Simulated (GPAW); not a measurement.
# TiAl3 (Pm-3m) in GPAW: notebook

Aim: see how the results for TiAl3 move with the level of theory and the settings. Levels: r2SCAN, PBEsol, LDA. Tasks: equation of state, band structure.

All numbers are computed with GPAW 26.7.0; they aren't measurements. Logs are shortened: lines on timing, memory, paths and dates and some standing lists are left out, and cuts for length are marked. The log counts tension as positive stress, the text compression.

## 1. The crystal as given

The structure is cubic, space group Pm-3m (No. 221). The conventional cell has a = 3.956 Å, b = 3.956 Å, c = 3.956 Å, α = 90.00°, β = 90.00°, γ = 90.00°. Around Ti (site symmetry m-3m) lie 12 Al at 2.80 Å. Around Al (site symmetry 4/mmm) lie 4 Ti at 2.80 Å and 8 Al at 2.80 Å.

The cell comes from a database or a generator and needn't be the stable form of this composition.

## 2. Equation of state, r2SCAN

Contents of run.py:

```python
from ase import Atoms
from ase.eos import EquationOfState
from ase.io import Trajectory
from ase.units import GPa
from gpaw import GPAW, PW

atoms = Atoms(['Ti', 'Al', 'Al', 'Al'],
              cell=[[3.95567125, 0.0, 0.0],
                    [0.0, 3.95567125, 0.0],
                    [0.0, 0.0, 3.95567125]],
              scaled_positions=[[0.0, 0.0, 0.0],
                                [0.0, 0.5, 0.5],
                                [0.5, 0.0, 0.5],
                                [0.5, 0.5, 0.0]],
              pbc=True)

traj = Trajectory('eos.traj', 'w')
volumes, energies = [], []
for x in [0.94, 0.96, 0.98, 1.0, 1.02, 1.04, 1.06]:
    a = atoms.copy()
    a.set_cell(atoms.cell * x**(1 / 3), scale_atoms=True)
    calc = GPAW(mode=PW(600),
                xc='MGGA_X_R2SCAN+MGGA_C_R2SCAN',
                kpts={'size': (7, 7, 7), 'gamma': True},
                occupations={'name': 'fermi-dirac', 'width': 0.05},
                nbands=23,
                convergence={'density': 1e-05, 'energy': 1e-05},
                maxiter=150,
                txt=f'eos-{x:.2f}.txt')
    a.calc = calc
    energies.append(a.get_potential_energy(force_consistent=True))
    volumes.append(a.get_volume())
    p = -a.get_stress()[:3].mean() / GPa
    calc.write(f'eos-{x:.2f}.gpw')
    traj.write(a)
    print(f'{x:.2f} {volumes[-1]:10.4f} A^3 {energies[-1]:14.6f} eV {p:9.3f} GPa', flush=True)

v0, e0, B = EquationOfState(volumes, energies, eos='birchmurnaghan').fit()
print(f'V0 = {v0:.4f} A^3, E0 = {e0:.6f} eV, B0 = {B / GPa:.2f} GPa')
```

Potentials or basis: GPAW PAW data sets (gpaw-data 1.2.1), pw.

Run with:

```
$ OMP_NUM_THREADS=1 python run.py
```

Output:

```text
__  _  _
 | _ |_)|_||  |
 |__||  | ||/\| - 26.7.0

Input parameters:
  mode=PW(ecut=600.0),
  convergence={'density': 1e-05, 'energy': 1e-05},
  kpts=MonkhorstPack(size=(7, 7, 7), gamma=True),
  maxiter=150,
  nbands=23,
  occupations=Occupations(name='fermi-dirac', width=0.05),
  xc=XC(name='MGGA_X_R2SCAN+MGGA_C_R2SCAN')

Diagonalizing LCAO Hamiltonian
Converting LCAO to pw mode
   .---------.
  /|         |
 * |         |
 |Al         |
 | |         |
 | .--Al-----.
 |/    Al   /
 Ti--------*

Atoms  # Å, Bohr magnetons
|   | symbol |        x |        y |        z |    initial magnetic moments |
|---|--------|----------|----------|----------|-----------------------------|
| 0 |     Ti | 0.000000 | 0.000000 | 0.000000 | ( 0.0000,  0.0000,  0.0000) |
| 1 |     Al | 0.000000 | 1.937460 | 1.937460 | ( 0.0000,  0.0000,  0.0000) |
| 2 |     Al | 1.937460 | 0.000000 | 1.937460 | ( 0.0000,  0.0000,  0.0000) |
| 3 |     Al | 1.937460 | 1.937460 | 0.000000 | ( 0.0000,  0.0000,  0.0000) |

Unit cell  # Å
| periodic |        x |        y |        z |  lengths |    angles |
|----------|----------|----------|----------|----------|-----------|
|      yes | 3.874921 | 0.000000 | 0.000000 | 3.874921 | 90.000000 |
|      yes | 0.000000 | 3.874921 | 0.000000 | 3.874921 | 90.000000 |
|      yes | 0.000000 | 0.000000 | 3.874921 | 3.874921 | 90.000000 |

Number of symmetries: 48
Symmetry operations  # r_c * U_cc + t_c -> r_c
|    | kind |            matrix            |
|----|------|------------------------------|
|  0 |  E   |  1, 0, 0,  0, 1, 0,  0, 0, 1 |
|  1 |  σ   |  1, 0, 0,  0, 1, 0,  0, 0,-1 |
|  2 |  σ   |  1, 0, 0,  0, 0, 1,  0, 1, 0 |
|  3 |  C4  |  1, 0, 0,  0, 0, 1,  0,-1, 0 |
|  4 |  C4  |  1, 0, 0,  0, 0,-1,  0, 1, 0 |
|  5 |  σ   |  1, 0, 0,  0, 0,-1,  0,-1, 0 |
|  6 |  σ   |  1, 0, 0,  0,-1, 0,  0, 0, 1 |
|  7 |  C2  |  1, 0, 0,  0,-1, 0,  0, 0,-1 |
|  8 |  σ   |  0, 1, 0,  1, 0, 0,  0, 0, 1 |
|  9 |  C2  |  0, 1, 0,  1, 0, 0,  0, 0,-1 |
| 10 |  C3  |  0, 1, 0,  0, 0, 1,  1, 0, 0 |
| 11 |  S6  |  0, 1, 0,  0, 0, 1, -1, 0, 0 |
| 12 |  S6  |  0, 1, 0,  0, 0,-1,  1, 0, 0 |
| 13 |  C3  |  0, 1, 0,  0, 0,-1, -1, 0, 0 |
| 14 |  C4  |  0, 1, 0, -1, 0, 0,  0, 0, 1 |
| 15 |  S4  |  0, 1, 0, -1, 0, 0,  0, 0,-1 |
| 16 |  C3  |  0, 0, 1,  1, 0, 0,  0, 1, 0 |
| 17 |  S6  |  0, 0, 1,  1, 0, 0,  0,-1, 0 |
| 18 |  σ   |  0, 0, 1,  0, 1, 0,  1, 0, 0 |
| 19 |  C4  |  0, 0, 1,  0, 1, 0, -1, 0, 0 |
| 20 |  C2  |  0, 0, 1,  0,-1, 0,  1, 0, 0 |
| 21 |  S4  |  0, 0, 1,  0,-1, 0, -1, 0, 0 |
| 22 |  S6  |  0, 0, 1, -1, 0, 0,  0, 1, 0 |
| 23 |  C3  |  0, 0, 1, -1, 0, 0,  0,-1, 0 |
| 24 |  S6  |  0, 0,-1,  1, 0, 0,  0, 1, 0 |
| 25 |  C3  |  0, 0,-1,  1, 0, 0,  0,-1, 0 |
| 26 |  C4  |  0, 0,-1,  0, 1, 0,  1, 0, 0 |
| 27 |  σ   |  0, 0,-1,  0, 1, 0, -1, 0, 0 |
| 28 |  S4  |  0, 0,-1,  0,-1, 0,  1, 0, 0 |
| 29 |  C2  |  0, 0,-1,  0,-1, 0, -1, 0, 0 |
| 30 |  C3  |  0, 0,-1, -1, 0, 0,  0, 1, 0 |
| 31 |  S6  |  0, 0,-1, -1, 0, 0,  0,-1, 0 |
| 32 |  C4  |  0,-1, 0,  1, 0, 0,  0, 0, 1 |
| 33 |  S4  |  0,-1, 0,  1, 0, 0,  0, 0,-1 |
| 34 |  S6  |  0,-1, 0,  0, 0, 1,  1, 0, 0 |
| 35 |  C3  |  0,-1, 0,  0, 0, 1, -1, 0, 0 |
| 36 |  C3  |  0,-1, 0,  0, 0,-1,  1, 0, 0 |
| 37 |  S6  |  0,-1, 0,  0, 0,-1, -1, 0, 0 |
| 38 |  σ   |  0,-1, 0, -1, 0, 0,  0, 0, 1 |
| 39 |  C2  |  0,-1, 0, -1, 0, 0,  0, 0,-1 |
| 40 |  σ   | -1, 0, 0,  0, 1, 0,  0, 0, 1 |
| 41 |  C2  | -1, 0, 0,  0, 1, 0,  0, 0,-1 |
| 42 |  C2  | -1, 0, 0,  0, 0, 1,  0, 1, 0 |
| 43 |  S4  | -1, 0, 0,  0, 0, 1,  0,-1, 0 |
| 44 |  S4  | -1, 0, 0,  0, 0,-1,  0, 1, 0 |
| 45 |  C2  | -1, 0, 0,  0, 0,-1,  0,-1, 0 |
| 46 |  C2  | -1, 0, 0,  0,-1, 0,  0, 0, 1 |
| 47 |  i   | -1, 0, 0,  0,-1, 0,  0, 0,-1 |

BZ-sampling:
  Number of BZ points: 343
  Number of IBZ points: 20

  Monkhorst-Pack size: [7, 7, 7]
  Monkhorst-Pack shift: [0, 0, 0]

K-points  # in reciprocal-cell coordinates
|     |                                coordinates |     weight |
|-----|--------------------------------------------|------------|
|   0 | (  0.00000000,   0.00000000,   0.00000000) | 0.00291545 |
|   1 | (  0.14285714,   0.00000000,   0.00000000) | 0.01749271 |
|   2 | (  0.14285714,   0.14285714,   0.00000000) | 0.03498542 |
|   3 | (  0.14285714,   0.14285714,   0.14285714) | 0.02332362 |
|   4 | (  0.28571429,   0.00000000,   0.00000000) | 0.01749271 |
|   5 | (  0.28571429,   0.14285714,   0.00000000) | 0.06997085 |
|   6 | (  0.28571429,   0.14285714,   0.14285714) | 0.06997085 |
|   7 | (  0.28571429,   0.28571429,   0.00000000) | 0.03498542 |
|   8 | (  0.28571429,   0.28571429,   0.14285714) | 0.06997085 |
|   9 | (  0.28571429,   0.28571429,   0.28571429) | 0.02332362 |
| ... |                                            |            |
|  19 | (  0.42857143,   0.42857143,   0.42857143) | 0.02332362 |

Plane wave coefficients: 1959
Cutoff: 600.0 eV

Spin-components: 1 (collinear spins)
Bands:           23
Projectors:      21
Spin-degeneracy: 2
Datatype:        complex128

Parallelization:
  kpt:    1
  domain: 1
  band:   1

Density:
  Valence electrons: 21.0
  Components: 1
  Grid points: [24 24 24]
  Charge: 0.0  # |e|

Potential:
  Grid points: [24 24 24]

species:
  Ti:
    name:    Titanium
    Z:       22.0
    valence: 12
    core:    10
    charge:  0.0  # [|e|]
    compensation charges:
      type: gauss
      rc: 0.38  # [Å]
      lmax: 2
    cutoffs:
      filter: 2.23  # [Å]
      core: 1.02  # [Å]
    projectors
    | kind |    occ | energy [eV] | rcut [Å] |
    |------|--------|-------------|----------|
    |   3s |  2.000 |     -62.623 |    1.270 |
    |   4s |  2.000 |      -4.466 |    1.270 |
    |   3p |  6.000 |     -38.862 |    1.058 |
    |   4p |  0.000 |      -1.466 |    1.058 |
    |   3d |  2.000 |      -4.258 |    1.058 |
    |    d |        |      22.953 |    1.058 |

    Using partial waves for Ti as LCAO basis

  Al:
    name:    Aluminium
    Z:       13.0
    valence: 3
    core:    10
    charge:  0.0  # [|e|]
    compensation charges:
      type: gauss
      rc: 0.34  # [Å]
      lmax: 2
    cutoffs:
      filter: 1.91  # [Å]
      core: 2.36  # [Å]
    projectors
    | kind |    occ | energy [eV] | rcut [Å] |
    |------|--------|-------------|----------|
    |   3s |  2.000 |      -7.753 |    1.085 |
    |   3p |  1.000 |      -2.712 |    1.085 |
    |    s |        |      19.459 |    1.085 |
    |    p |        |      24.499 |    1.085 |
    |    d |        |       0.000 |    1.085 |

    Using partial waves for Al as LCAO basis

Reference energy: -43034.284076  # eV

eigensolver:
  PPCG
  Converge bands: occupied
  niter=2

density mixing:
  MSR1-Mixer
  Pratt-step length: 0.05
  Maximum mixing coefficient: 0.75
  Old densities: 10
  SVD Regularization: 0.005
  Good broyden scale: 1.0
  Trust region scale: 1.0
  Backstep threshold: 4.0
  History deletion threshold: 6.0
  Fourier metric: weight=20.0, sigma=0.015

occupation numbers:
  Fermi-Dirac:
    width: 0.0500  # eV

poisson solver:
  ecut: 4800.0  # eV

xc functional:
  name: MGGA_X_R2SCAN+MGGA_C_R2SCAN with 2 nearest neighbor stencil

convergence criteria:
- Maximum integral of absolute [dens]ity change: 1e-05 electrons / valence electron
- Maximum [total energy] change in last 3 cyles: 1e-05 eV / valence electron
- Maximum integral of absolute [eigenst]ate change: 4e-08 eV^2 / valence electron
maximum number of iterations: 150

SCF iterations
|iter     | |      energy | eigst |  dens |
|---------|-|-------------|-------|-------|
|iter:   1| |  -37.054374 | +0.18 |       |
|iter:   2| |  -32.990157 | -1.62 | -1.14 |
|iter:   3| |-539872.105552 | +5.75 | -1.12 |
|iter:   4| |  -43.927905 | +1.50 | +1.65 |
|iter:   5| |  -31.668695 | +0.44 | -0.27 |
|iter:   6| |  -33.005523 | -1.36 | -1.38 |
|iter:   7| |  -32.848042 | -2.53 | -1.29 |
|iter:   8| |  -32.855318 | -3.46 | -1.89 |
|iter:   9| |  -32.854975 | -3.99 | -2.17 |
|iter:  10| |  -32.855114 | -4.88 | -3.21 |
|iter:  11| |  -32.855075c| -5.92 | -3.27 |
|iter:  12| |  -32.855074c| -7.48c| -4.11 |
|iter:  13| |  -32.855075c| -7.71c| -4.79 |
|iter:  14| |  -32.855074c| -8.57c| -5.33c|

Converged in 14 steps
Energy contributions relative to reference atoms: (reference = -43034.284076)

Energy contributions:
  Kinetic:          26.781461
  Coulomb:         -16.544191
  Zero:             -0.263519
  External:          0.000000
  Xc:              -42.819472
  Entropy:          -0.018709
  Spinorbit:         0.000000
  ----------------------------
  Free energy:     -32.864429
  Extrapolated:    -32.855074

dipole moment: (-18.900418, -18.900418, -18.900418)  # |e|*Ang

Fermi level: 9.245
Eigenvalues  # (at kpt = [0.000, 0.000, 0.000])
| band index |      eig [eV] | occ [0-2] |
|------------|---------------|-----------|
|          0 |       -50.028 |     2.000 |
|        ... |               |           |
|          2 |       -25.309 |     2.000 |
|          3 |       -25.309 |     2.000 |
|          4 |        -2.720 |     2.000 |
|          5 |         5.821 |     2.000 |
|          6 |         5.821 |     2.000 |
|          7 |         6.724 |     2.000 |
|          8 |         6.724 |     2.000 |
|          9 |         6.724 |     2.000 |
|         10 |         9.302 |     0.487 |
|         11 |         9.302 |     0.487 |
|         12 |         9.302 |     0.487 |
|         13 |         9.794 |     0.000 |
|         14 |        14.210 |     0.000 |
|         15 |        14.210 |     0.000 |
|         16 |        15.547 |     0.000 |
|         17 |        15.547 |     0.000 |
|        ... |               |           |
|         22 |        19.043 |     0.000 |

No gap
No difference between direct/indirect transitions

Stress tensor  # eV/Ang^3
|         x |         y |         z |
|-----------|-----------|-----------|
| -0.051247 |  0.000000 |  0.000000 |
|  0.000000 | -0.051247 |  0.000000 |
|  0.000000 |  0.000000 | -0.051247 |

# Writing to eos-0.94.gpw (mode='')
```

Wall time 7.2 min (1 thread of Arm Neoverse V2, shared host); peak memory 0.77 GiB.

What came out:

```
Equilibrium volume : 15.51 Å³/atom (rough: see the caveat)
Bulk modulus       : 116 GPa (rough)
```

Energy against volume, from the lowest point:
```
volume (Å³/atom)  energy (meV/atom)
          14.545              24.08
          14.855              10.71
          15.164               2.84
          15.474               0.00
          15.783               1.66
          16.093               7.46
          16.402              16.93
```

Caveat: the PAW data sets were made with another functional, which shifts forces and pressure a little.

(Continued in part 2 of 3.)
